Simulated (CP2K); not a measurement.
Input of a CP2K 2026.2 run:

pbo_bands.inp

```
&GLOBAL
  PROJECT pbo_bands
  RUN_TYPE ENERGY_FORCE
  PRINT_LEVEL LOW
&END GLOBAL
&FORCE_EVAL
  METHOD QS
  STRESS_TENSOR ANALYTICAL
  &DFT
    BASIS_SET_FILE_NAME BASIS_MOLOPT_UZH
    POTENTIAL_FILE_NAME POTENTIAL_UZH
    &MGRID
      CUTOFF 850
      REL_CUTOFF 60
      NGRIDS 5
    &END MGRID
    &QS
      METHOD GPW
      EPS_DEFAULT 1.0E-9
    &END QS
    &KPOINTS
      SCHEME MONKHORST-PACK 7 7 6
      GAMMA_CENTERED T
      SYMMETRY T
      SYMMETRY_BACKEND SPGLIB
    &END KPOINTS
    &SCF
      SCF_GUESS ATOMIC
      EPS_SCF 1.0E-6
      MAX_SCF 100
      ADDED_MOS 14
      CHOLESKY OFF
      EPS_EIGVAL 1.0E-7
      &DIAGONALIZATION ON
        ALGORITHM STANDARD
      &END DIAGONALIZATION
      &MIXING ON
        METHOD BROYDEN_MIXING
        ALPHA 0.4
        BETA 1.5
        NBUFFER 8
      &END MIXING
      &SMEAR ON
        METHOD FERMI_DIRAC
        ELECTRONIC_TEMPERATURE 580.23
      &END SMEAR
    &END SCF
    &XC
      &XC_FUNCTIONAL
        &LDA_X
        &END LDA_X
        &LDA_C_PW
        &END LDA_C_PW
      &END XC_FUNCTIONAL
    &END XC
    &PRINT
      &KPOINTS ON
      &END KPOINTS
      &MULLIKEN ON
      &END MULLIKEN
      &MO ON
        ENERGIES T
        OCCUPATION_NUMBERS T
        &EACH
          QS_SCF 0
        &END EACH
        ADD_LAST NUMERIC
      &END MO
      &LOWDIN ON
      &END LOWDIN
      &HIRSHFELD ON
        SHAPE_FUNCTION DENSITY
      &END HIRSHFELD
      &BAND_STRUCTURE
        FILE_NAME bands.bs
        ADDED_MOS 2
        &KPOINT_SET
          UNITS B_VECTOR
          NPOINTS 8
          SPECIAL_POINT GAMMA 0.00000000 0.00000000 0.00000000
          SPECIAL_POINT X 0.00000000 0.50000000 0.00000000
          SPECIAL_POINT M 0.50000000 0.50000000 0.00000000
          SPECIAL_POINT GAMMA 0.00000000 0.00000000 0.00000000
          SPECIAL_POINT Z 0.00000000 0.00000000 0.50000000
          SPECIAL_POINT R 0.00000000 0.50000000 0.50000000
          SPECIAL_POINT A 0.50000000 0.50000000 0.50000000
          SPECIAL_POINT Z 0.00000000 0.00000000 0.50000000
        &END KPOINT_SET
        &KPOINT_SET
          UNITS B_VECTOR
          NPOINTS 8
          SPECIAL_POINT X 0.00000000 0.50000000 0.00000000
          SPECIAL_POINT R 0.00000000 0.50000000 0.50000000
        &END KPOINT_SET
        &KPOINT_SET
          UNITS B_VECTOR
          NPOINTS 8
          SPECIAL_POINT M 0.50000000 0.50000000 0.00000000
          SPECIAL_POINT A 0.50000000 0.50000000 0.50000000
        &END KPOINT_SET
      &END BAND_STRUCTURE
    &END PRINT
  &END DFT
  &SUBSYS
    &CELL
      A 3.9900000000 0.0000000000 0.0000000000
      B 0.0000000000 3.9900000000 0.0000000000
      C 0.0000000000 0.0000000000 5.0100000000
      PERIODIC XYZ
    &END CELL
    &COORD
      SCALED
      Pb  0.5000000000 0.0000000000 0.7600000000
      Pb  0.0000000000 0.5000000000 0.2400000000
      O   0.5000000000 0.5000000000 0.0000000000
      O   0.0000000000 0.0000000000 0.0000000000
    &END COORD
    &KIND Pb
      BASIS_SET TZVP-MOLOPT-PBE-GTH-q4
      POTENTIAL GTH-PBE-q4
    &END KIND
    &KIND O
      BASIS_SET TZVP-MOLOPT-PBE-GTH-q6
      POTENTIAL GTH-PBE-q6
    &END KIND
    &PRINT
      &ATOMIC_COORDINATES ON
      &END ATOMIC_COORDINATES
      &CELL ON
      &END CELL
    &END PRINT
  &END SUBSYS
  &PRINT
    &FORCES ON
    &END FORCES
    &STRESS_TENSOR ON
    &END STRESS_TENSOR
  &END PRINT
&END FORCE_EVAL
```

Potentials or basis: POTENTIAL_UZH Pb GTH-PBE-q4, O GTH-PBE-q6; TZVP-MOLOPT-PBE-GTH basis.

Run with:

```bash
$ OMP_NUM_THREADS=1 cp2k.psmp -i pbo_bands.inp -o pbo_bands.out
```

(1) Predict the Mulliken charges.

(2) Predict the band gap along the path.

(3) What does it give for the Hirshfeld charges?

## Answers

(1) Pb +1.21; O -1.21 e.

(2) 0.84 eV, indirect (least direct gap 1.91 eV).

(3) Pb +0.35; O -0.35 e.

Caveat: spin-orbit coupling is left out, which as a rule narrows the gap of such compounds by several tenths of an eV; the mesh misses the band edges, which the band path finds closer together; the basis of atomic orbitals isn't converged, which shifts pressures, moduli and gaps.

Run time: the LDA band structure behind this (4 atoms in its input) needed 11 s (wall time) on one thread of AMD EPYC 9R45 (Zen 5). The host was shared with other jobs.
